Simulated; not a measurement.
Starting structure of a cell relaxation (symmetry kept):

```cif
data_structure
_symmetry_space_group_name_H-M 'P4/nmm:1'
_symmetry_Int_Tables_number 129
_cell_length_a 3.7220
_cell_length_b 3.7220
_cell_length_c 6.4830
_cell_angle_alpha 90.000
_cell_angle_beta 90.000
_cell_angle_gamma 90.000
_cell_volume 89.81
loop_
_atom_site_label
_atom_site_type_symbol
_atom_site_symmetry_multiplicity
_atom_site_Wyckoff_symbol
_atom_site_fract_x
_atom_site_fract_y
_atom_site_fract_z
_atom_site_occupancy
Mn1 Mn 2 c 0.00000 0.50000 0.35100 1
V1 V 2 a 0.00000 0.00000 0.00000 1
As1 As 2 c 0.00000 0.50000 0.72700 1
```

The calculation used an electronic-structure code, DFT PBE, scalar-relativistic, plane waves, PAW.

Cutoff 420 eV; k points 10×10×6 on the computed 6-atom cell (Γ-centred); Gaussian smearing, width 0.10 eV; collinear spin from starting moments 3.54 3.54 0 0 0 0 μB.

Question: What does it relax to?

Answer: The volume falls by 0.51 Å³/atom to 14.46 Å³/atom, and the energy falls by 13.5 meV/atom. The cell ends with a moment of 6.20 μB (only this magnetic start was tried). Final structure:
```yaml
crystal:
  lattice:
    - [3.66596, 0.00000, 0.00000]
    - [0.00000, 3.66596, 0.00000]
    - [0.00000, 0.00000, 6.45559]
  atoms:
    - { symbol: Mn, position: [0.00000, 0.50000, 0.33667] }
    - { symbol: Mn, position: [0.50000, 0.00000, 0.66333] }
    - { symbol: V, position: [0.00000, 0.00000, 0.00000] }
    - { symbol: V, position: [0.50000, 0.50000, 0.00000] }
    - { symbol: As, position: [0.00000, 0.50000, 0.72069] }
    - { symbol: As, position: [0.50000, 0.00000, 0.27931] }
```

Course of the relaxation (steps run on the plane waves of an earlier cell, and the basis is chosen afresh near the end, so energy and pressure can step there; trial steps that raised the energy were taken back; energies are free energies):

```csv
step,E − E_final (meV/atom),largest force component (eV/Å),P (GPa),V (Å³/atom)
1,13.5,0.568,-3.14,14.97
2,0.7,0.103,0.30,14.49
3,0.0,0.064,0.16,14.47
4,-0.2,0.022,0.04,14.45
5,-0.2,0.000,0.00,14.46
6,0.0,0.000,0.00,14.46
```

The state reached may not be the lowest one. The program reads another magnetic order as possibly lower. Only parallel moments were tried here.

A run of the PBE cell relaxation behind this (6 atoms in its input) took 7.3 min of wall time on one thread of Arm Neoverse V2. The command was `dft run input.yaml --threads 1 --pin off --max-ram 2560MiB --backend cpu --events-out ev --progress --plain --runs-dir out`. The host was shared, so the time is rough. The program was a development build.
